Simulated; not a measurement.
## YIn3: computed DOS

Space group Pm-3m (No. 221). a = 4.600 Å, b = 4.600 Å, c = 4.600 Å, α = 90.00°, β = 90.00°, γ = 90.00°
```
atom  site  symmetry       x       y       z
   Y    1a      m-3m  0.0000  0.0000  0.0000
  In    3c    4/mm.m  0.0000  0.5000  0.5000
```

The runs use the primitive cell with vectors (4.600, 0.000, 0.000), (0.000, 4.600, 0.000), (0.000, 0.000, 4.600) Å, to which the k mesh refers.

The cell is COD entry 1539399, as deposited and not checked against the literature; nothing was relaxed.

Spin–orbit coupling is left out, though it moves levels of the heavy atoms by tenths of an eV or more.

The calculation used an electronic-structure code, DFT, PBEsol, all-electron LAPW, scalar-relativistic.

The runs use a Γ-centred 8×8×8 k mesh, Fermi–Dirac smearing of 0.08 eV, basis error target 1 meV/atom, no spin polarisation.

(1) Where is the centre of the filled Y 4d states between -14 eV and the top of the filled states?

(2) Tabulate the density of states.

Results:

(1) -2.29 eV from the Fermi level.

(2) States per eV and cell, averaged over 0.6 eV, from -5.8 to 3.6 eV, with energies (bin centres) from the Fermi level; empty bins are left out. The partial columns, the largest 5 alone, are projections on Löwdin-orthogonalised atomic shells (those that the program's projection atoms carry: the occupied ones and, for some elements, an empty d or f shell; other empty shells have no column), summed over atoms of an element. Weights on diffuse s and p shells depend on that basis and aren't pure angular character.
| E (eV) | total | In 5p | Y 4d | In 5s | Y 5s | In 4d |
| --- | --- | --- | --- | --- | --- | --- |
| -5.6 | 1.50 | 0.55 | 0.12 | 0.74 | 0.04 | 0.01 |
| -5.0 | 1.72 | 0.50 | 0.24 | 0.91 | 0.02 | 0.02 |
| -4.4 | 1.18 | 0.38 | 0.20 | 0.57 | 0.01 | 0.01 |
| -3.8 | 0.82 | 0.27 | 0.15 | 0.38 | 0.01 | 0.01 |
| -3.2 | 1.09 | 0.52 | 0.19 | 0.32 | 0.03 | 0.01 |
| -2.6 | 1.35 | 0.85 | 0.22 | 0.19 | 0.06 | 0.01 |
| -2.0 | 2.05 | 1.44 | 0.38 | 0.14 | 0.04 | 0.01 |
| -1.4 | 3.04 | 1.88 | 0.94 | 0.14 | 0.02 | 0.02 |
| -0.8 | 1.73 | 0.90 | 0.69 | 0.10 | 0.01 | 0.01 |
| -0.2 | 2.04 | 0.92 | 0.68 | 0.36 | 0.04 | 0.01 |
| 0.4 | 1.34 | 0.64 | 0.41 | 0.24 | 0.01 | 0.01 |
| 1.0 | 2.19 | 0.97 | 0.74 | 0.37 | 0.04 | 0.01 |
| 1.6 | 2.06 | 0.73 | 0.94 | 0.23 | 0.08 | 0.01 |
| 2.2 | 4.16 | 1.03 | 2.32 | 0.38 | 0.27 | 0.02 |
| 2.8 | 3.56 | 0.78 | 2.04 | 0.45 | 0.10 | 0.01 |
| 3.4 | 3.29 | 0.83 | 1.53 | 0.58 | 0.13 | 0.01 |

The run behind this (4 atoms in its input) took 65 s (wall time) on one thread of Arm Neoverse V2, with a peak memory of 0.48 GiB. Command: `dft run input.yaml --threads 1 --pin off --max-ram 4096MiB --backend cpu --events-out ev --progress --plain --runs-dir out`. The host was shared with other jobs. The program was a development build.
